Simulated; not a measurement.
# MnRh: pressure and cell moment against volume per atom

All results are calculated. Periodic Kohn-Sham DFT of a crystal at fixed atoms; pressure and stress are positive in compression; the energy is the free energy less that of spherical unpolarised free atoms; site moments are those in the method's own spheres, positive along +z.

Cell of the first row (space group Pm-3m, No. 221):
```
CELL_PARAMETERS angstrom
3.00290 0.00000 0.00000
0.00000 3.00290 0.00000
0.00000 0.00000 3.00290
ATOMIC_POSITIONS crystal
Mn 0.00000 0.00000 0.00000
Rh 0.50000 0.50000 0.50000
```

Settings of every row: method frozen-core PAW; functional PBE; relativity scalar; k mesh 12x12x12; filling fermi-dirac; smearing width 0.08 eV; wave cutoff 420 eV; paw set soft_2.

Atom:
```
element  start moment (bohr magneton)
     Mn                             4
     Rh                             0
```

Limits: with one magnetic atom in the cell only parallel moments are possible.

```
row  volume per atom (Å³)  pressure (GPa)  cell moment (bohr magneton)
  1                13.539           5.843                        4.067
  2                13.821           1.717                        4.082
  3                14.103          -1.956                        4.096
  4                14.385               ?                            ?
  5                14.667          -8.074                        4.122
```

Question: what pressure and cell moment should row 4 give?

Worked fit of pressure. Take u = (V_r/V)^(2/3) − 1 with V_r = 13.962 Å³ an atom, which is twice the finite (Eulerian) strain; such expansions in the strain, on which the Birch-Murnaghan equation of state is built, carry the rest volume and the bulk modulus. The shown rows have u = 0.02072, 0.00679, -0.00668, -0.03231. Least squares give pressure = −0.1738 + 272.473 × u + 865.31 × u² GPa; a straight line predicts inner rows, each left out in turn, worse (root mean square 0.38 against 0.0017 GPa). The rows lie off it by 0.000, 0.001, -0.001, 0.000. The pressure vanishes at u = 0.0006, or V = 13.95 Å³ an atom, and there the bulk modulus at fixed shape and fractions is B = −V dP/dV = (2/3)(1 + u) dP/du = 182 GPa. The withheld row has u = -0.0197, so the fit gives −0.1738 + 272.473 × (-0.0197) + 865.31 × (-0.0197)² = -5.206 GPa.

The calculation gave -5.21 GPa. The fit lies 0.004 GPa (0.029 % of the column's range) above it; its largest miss of a shown row is 0.001 GPa.

Worked fit of cell moment. Take t = volume per atom − 14, in Å³. The shown rows have t = -0.461, -0.179, 0.103, 0.667. Their means are 0.0325 and 4.0918 bohr magneton; the sums about the means are S_tt = 0.6958 and S_ty = 0.03377, whose ratio is the slope. Least squares give cell moment = 4.0902 + 0.0485 × t bohr magneton. The rows lie off it by -0.001, 0.000, 0.001, -0.001. The withheld row has t = 0.385, so the fit gives 4.0902 + 0.0485 × (0.385) = 4.109 bohr magneton.

The calculation gave 4.108 bohr magneton. The fit lies 0.001 bohr magneton (1.8 % of the column's range) above it, one unit of the last digit.

Timing: 5 timed runs behind this (inputs of 2 atoms) took 10 to 27 s of wall time each (median 14 s), on one thread (processor not recorded). The program was a development build.
